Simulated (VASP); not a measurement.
## BP: density of states with PBE

Crystal: BP.

```
B P
1.0
     0.13408    2.00750    1.90856
     2.76054   -0.44285    2.48549
     2.21231    2.03621    0.10538
B P
1 1
Direct
  0.99566 0.00216 0.99779
  0.75434 0.74784 0.75221
```

The cell isn't the ideal one: cell sheared at random, sigma 0.1, atoms nudged by 0.01 Å.

```json
{
  "Program": "VASP 6.6.1",
  "Task": "density of states",
  "Functional": "PBE",
  "Potentials or basis": "VASP PAW PBE potentials, release 64 (B, P)",
  "Cutoff": "520 eV",
  "k mesh": "12 × 8 × 11",
  "Occupations": "gaussian, width 0.02 eV",
  "Spin": "no spin polarisation",
  "k mesh for the DOS": "18 × 12 × 17",
  "Occupations for the DOS": "tetrahedron",
  "Further INCAR settings": "ALGO = Fast; EDIFF = 1e-07; NBANDS = 11"
}
```

```yaml
Valence_electrons_inside_the_program's_atomic_spheres: B 2.03; P 2.63
```

Levels at points of the mesh, in eV from the Fermi level:
```csv
k point,band 2,band 3,band 4,band 5,band 6,band 7
"(0.00, 0.00, 0.00)",-2.66,-2.07,0.09,1.50,4.74,6.47
"(0.50, 0.00, 0.00)",-9.72,-3.53,-1.78,1.84,2.33,5.58
"(0.00, 0.50, 0.00)",-9.41,-0.42,1.07,5.31,6.17,8.32
"(0.50, 0.50, 0.00)",-9.08,-4.50,-4.13,-0.27,1.71,8.26
```

States per cell in windows of 0.5 eV (zero at the Fermi level; states under -8 eV left out):
```tsv
from (eV)	total	B1_p	P2_p	B1_s	P2_s	B1_d	P2_d
-8.0	0.26	0.03	0.05	0.04	0.02	0.00	0.00
-7.5	0.23	0.03	0.05	0.03	0.02	0.00	0.00
-7.0	0.29	0.04	0.06	0.03	0.02	0.00	0.00
-6.5	0.30	0.05	0.07	0.02	0.02	0.00	0.00
-6.0	0.37	0.06	0.09	0.02	0.02	0.00	0.00
-5.5	0.35	0.06	0.09	0.02	0.02	0.00	0.00
-5.0	0.40	0.08	0.10	0.02	0.02	0.00	0.00
-4.5	0.42	0.09	0.11	0.02	0.01	0.00	0.00
-4.0	0.47	0.10	0.13	0.02	0.01	0.00	0.00
-3.5	0.39	0.09	0.11	0.02	0.01	0.00	0.00
-3.0	0.39	0.09	0.11	0.01	0.01	0.00	0.00
-2.5	0.35	0.09	0.10	0.01	0.01	0.00	0.00
-2.0	0.34	0.10	0.11	0.01	0.01	0.00	0.00
-1.5	0.23	0.07	0.07	0.00	0.00	0.00	0.00
-1.0	0.20	0.06	0.05	0.00	0.00	0.00	0.00
-0.5	0.20	0.05	0.04	0.01	0.01	0.00	0.00
0.0	0.26	0.06	0.04	0.02	0.01	0.00	0.00
0.5	0.29	0.06	0.04	0.02	0.01	0.00	0.00
1.0	0.29	0.05	0.04	0.03	0.01	0.00	0.00
1.5	0.24	0.04	0.03	0.02	0.01	0.00	0.00
2.0	0.26	0.05	0.03	0.02	0.01	0.00	0.00
2.5	0.23	0.04	0.03	0.02	0.01	0.00	0.00
3.0	0.26	0.05	0.03	0.02	0.01	0.00	0.00
3.5	0.31	0.06	0.03	0.01	0.01	0.00	0.00
4.0	0.39	0.07	0.04	0.02	0.02	0.00	0.00
4.5	0.44	0.08	0.05	0.02	0.02	0.00	0.00
5.0	0.52	0.10	0.07	0.02	0.02	0.00	0.00
5.5	0.43	0.08	0.06	0.01	0.02	0.00	0.00
6.0	0.47	0.08	0.07	0.02	0.02	0.00	0.00
6.5	0.48	0.08	0.07	0.01	0.01	0.00	0.00
7.0	0.50	0.08	0.08	0.01	0.01	0.00	0.00
7.5	0.44	0.07	0.07	0.01	0.01	0.00	0.00
```

Wall time 4.8 min on 1 thread of AMD EPYC 7R13 Processor (Zen 3), on a shared host, peak memory 0.48 GiB.
